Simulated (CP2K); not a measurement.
CaCd:

```xyz
2
Lattice="3.8093 0.0000 0.0000 0.0000 3.8093 0.0000 0.0000 0.0000 3.8093" Properties=species:S:1:pos:R:3 pbc="T T T"
Cd    1.9046    1.9046    1.9046
Ca    0.0000    0.0000    0.0000
```

The cell comes from a database or a generator and needn't be the stable form of this composition.

Program: CP2K 2026.2. Alike in all runs: task single point; no spin polarisation; cell as given; k mesh 7 × 7 × 7.

Problem. Order these runs on this cell by their pressure, lowest first.
A. level PBE; potentials or basis POTENTIAL_UZH Cd GTH-PBE-q12, Ca GTH-PBE-q10; TZVP-MOLOPT-PBE-GTH basis; smearing gaussian 0.02 eV; NGRIDS 5; CUTOFF of the grids 450 Ry
B. level RPBE; potentials or basis POTENTIAL_UZH Cd GTH-PBE-q12, Ca GTH-PBE-q10; TZVP-MOLOPT-PBE-GTH basis; smearing gaussian 0.1 eV; NGRIDS 4; CUTOFF of the grids 450 Ry
C. level r2SCAN+rVV10; potentials or basis POTENTIAL_UZH Cd GTH-SCAN-q12, Ca GTH-SCAN-q10; TZVP-MOLOPT-SCAN-GTH basis; smearing methfessel-paxton 0.2 eV; NGRIDS 4; CUTOFF of the grids 675 Ry; cutoff of the non-local correlation (Ry) 300

Solution. C (-0.5 GPa), A (1.1 GPa), B (2.7 GPa).

Run times: 3 timed runs behind this (inputs of 2 atoms) needed 20 to 54 s of wall time each, on one thread of Arm Neoverse V2. For example: RPBE single point, 20 s; PBE single point, 22 s. Launch command: `OMP_NUM_THREADS=1 cp2k.psmp -i cacd_scf.inp -o cacd_scf.out`. Each time covers all that its run computed. The hosts were shared, so the times are rough.
